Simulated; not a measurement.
# Cs2HgO2: further runs on the relaxed cell, part 2 of 2

Aim: for Cs2HgO2, see whether it has a gap, which orbitals make up the states near it and how charge is shared and locate the band edges and the effective masses.

DFT r2SCAN, scalar-relativistic, plane waves, PAW. The steps go on from the part before.

### Step 4. Eigenvalues a small step from each edge

File input.yaml:

```yaml
crystal:
  lattice:
    - [-2.2111087849, 2.2111087849, 7.2617802858]
    - [2.2111087849, -2.2111087849, 7.2617802858]
    - [2.2111087849, 2.2111087849, -7.2617802858]
  atoms:
    - { symbol: Cs, position: [0.3358454465, 0.3358454465, 0.0] }
    - { symbol: Cs, position: [0.6641545535, 0.6641545535, 0.0] }
    - { symbol: Hg, position: [0.0, 0.0, 0.0] }
    - { symbol: O, position: [0.1353742384, 0.1353742384, 0.0] }
    - { symbol: O, position: [0.8646257616, 0.8646257616, 0.0] }
basis:
  ecutwfc: 500
kpoints:
  mp_grid: { grid: [10, 10, 10] }
hamiltonian:
  xc: r2scan
scf:
  occupations: { method: gaussian, width: 0.02 }
output:
  forces: false
  stress: false
  eigenvalues: true
  eigenstates:
    kpoints:
      - [0.0, 0.0, 0.5]
      - [-0.007038178, 0.007038178, 0.507038178]
      - [0.007038178, -0.007038178, 0.492961822]
      - [0.007038178, -0.007038178, 0.507038178]
      - [-0.007038178, 0.007038178, 0.492961822]
      - [0.023114965, 0.023114965, 0.476885035]
      - [-0.023114965, -0.023114965, 0.523114965]
      - [0.0, 0.0, 0.509953487]
      - [0.0, 0.0, 0.490046513]
      - [0.011368005, 0.021321491, 0.488631995]
      - [-0.011368005, -0.021321491, 0.511368005]
      - [0.021321491, 0.011368005, 0.488631995]
      - [-0.021321491, -0.011368005, 0.511368005]
      - [0.013345431, 0.013345431, 0.494781557]
      - [-0.013345431, -0.013345431, 0.505218443]
      - [0.208333, -0.208333, 0.208333]
      - [0.201294822, -0.201294822, 0.215371178]
      - [0.215371178, -0.215371178, 0.201294822]
      - [0.215371178, -0.215371178, 0.215371178]
      - [0.201294822, -0.201294822, 0.201294822]
      - [0.231447965, -0.185218035, 0.185218035]
      - [0.185218035, -0.231447965, 0.231447965]
      - [0.208333, -0.208333, 0.218286487]
      - [0.208333, -0.208333, 0.198379513]
      - [0.219701005, -0.187011509, 0.196964995]
      - [0.196964995, -0.229654491, 0.219701005]
      - [0.229654491, -0.196964995, 0.196964995]
      - [0.187011509, -0.219701005, 0.219701005]
      - [0.221678431, -0.194987569, 0.203114557]
      - [0.194987569, -0.221678431, 0.213551443]
    e_range: [-4.098316, 4.098316]
checkpoint:
  read: start.run
  write: ck
  compress: false
  write_wavefunctions: false
  write_every: 100000
```

The run is started by

```console
$ dft run input.yaml --threads 1 --pin off --max-ram 2560MiB --backend cpu --events-out ev --progress --plain --runs-dir out
```

The log of the run:

```text
[... 39 lines left out ...]
SCF 1 converged in 3 iterations: F = -26337.411461 eV  dr2 = 2.80e-9
NSCF: frozen V_eff on 30 k-points
SCF converged after 3 iterations
Free energy (F): -26337.411461 eV
Harris-Foulkes:  -26337.411461 eV  (|F-HF|=1.81e-9)
Internal energy: -26337.411461 eV  (E = F + TS)
E sigma→0 (E₀):  -26337.411461 eV
Fermi energy:    7.102284 eV
--- Per-component energies (eV) ---
  E_band       = -659.967335
  E_kinetic    = 1239.317577
  E_local      = -5393.918937  (includes V_loc(G=0)·N_el)
  E_nonlocal   = 226.353756
  E_hartree    = 2285.300432
  E_xc         = -681.796023
  E_vxc        = -780.116791  (∫ρ·V_xc dr)
  E_paw        = -20475.306286  (= ΣΔE_a)
  E_vpaw       = -570.167724  (= ΣTr[D̂ρ^β])
  E_aug_tail   = 0.002443  (compensation charges beyond the density's cutoff)
  E_vtau       = 47.960948  (kinetic-family band-sum trace: ∫τ·v_τ [+ j·A + Jᵃ·Aᵃ] dr)
  E_ewald      = -3537.251370
  E_core_change = -0.113051  (= ΣΔE_core)
  E_smearing   = -0.000000  (= −TS)
  E_closure    = 0.000000  (closes the sum)
  Σ components = -26337.411461   (vs F -26337.411461, Δ=0.00e0)
--- Band table (eV; the first three rows and the last of 102) ---
  k-point 0: bands = ["-110.8616", "-58.7587", "-58.6336", "-58.6336", "-15.6122", "-15.3627", "-11.5876", "-11.0489", "-2.7412", "-2.0866", "-2.0866", "-1.6656", "-1.5465", "-1.5465", "-1.0423", "-0.7175", "-0.7175", "-0.6231", "-0.5043", "2.3221", "3.7725", "4.6879", "4.6879", "5.7244", "5.7244", "8.4507", "9.8588", "11.4267", "11.6684", "11.8675"]
  k-point 1: bands = ["-110.8616", "-58.7586", "-58.6336", "-58.6336", "-15.5910", "-15.3638", "-11.6015", "-11.0564", "-2.7159", "-2.1484", "-2.0188", "-1.6908", "-1.6158", "-1.5855", "-0.9822", "-0.7381", "-0.7177", "-0.6023", "-0.5032", "2.3453", "3.7910", "4.5075", "4.6726", "5.5677", "5.7224", "8.5060", "10.1512", "11.0151", "11.6731", "11.8993"]
  k-point 2: bands = ["-110.8616", "-58.7586", "-58.6336", "-58.6336", "-15.5363", "-15.3684", "-11.6315", "-11.0671", "-2.6511", "-2.3040", "-1.9954", "-1.7789", "-1.6832", "-1.6283", "-0.9147", "-0.8057", "-0.7182", "-0.5511", "-0.5046", "2.4135", "3.8413", "4.3012", "4.6437", "5.3108", "5.7296", "8.5766", "10.3259", "10.8740", "11.5602", "11.8465"]
  k-point 101: bands = ["-110.8616", "-58.7586", "-58.6336", "-58.6336", "-15.5988", "-15.3738", "-11.6714", "-10.9604", "-2.4485", "-2.1193", "-2.0255", "-2.0255", "-1.6418", "-1.6418", "-0.7904", "-0.6917", "-0.6917", "-0.6232", "-0.5043", "1.7816", "4.1476", "4.8528", "4.8528", "5.5848", "5.5848", "9.4743", "9.7729", "10.4471", "11.0654", "11.0654"]
```

It took 1.9 min on 1 thread of Intel Xeon at 2.50GHz (Skylake/Cascade Lake), shared host; peak memory 1 GiB.

The search puts the valence top at k = (0.000, 0.000, 0.500) and the conduction bottom at (0.208, -0.208, 0.208), 2.60 eV apart.

Effective masses from the curvature, by central differences over 0.02 1/Å, in electron masses along Cartesian directions (n/a: flat, of the wrong sign, or not an extremum):

```
 carrier  band     x     y     z  [110]  [101]  [011]  [111]
    hole    25  1.76  1.76  2.05  10.39   1.89   1.89   4.42
electron    26  2.25  1.00  0.51   1.38   0.83   0.67   0.88
```

Spin-orbit coupling is left out. With atoms this heavy it splits and remixes the bands at the edges, so these masses, of holes above all, would change.

### Step 5. Summary of results

What follows sums up all 2 parts.

```
                                     quantity                                          value
                                          gap                  2.60 eV, indirect on the path
                                Bader charges                  Cs +0.83, Hg +0.65, O -1.15 e
                            gap over the zone                              2.60 eV, indirect
valence top, conduction bottom (fractional k)  (0.000, 0.000, 0.500), (0.208, -0.208, 0.208)
                                  hole masses  1.76 to 10.39 m0 along the directions sampled
                              electron masses   0.51 to 2.25 m0 along the directions sampled
```

In words: It has a gap of 2.60 eV, with the valence top at X and the conduction bottom between S0 and Γ on the path. Of the projected weight, the top eV of the valence band is O 2p (91 %). By Bader's charges (1.2 e at most) the bonding is polar. The curvatures give 0.51 to 2.25 m0 for electrons and 1.76 to 10.39 m0 for holes. These cover the sampled directions only. Spin-orbit coupling is left out, which matters for the bands of Hg.
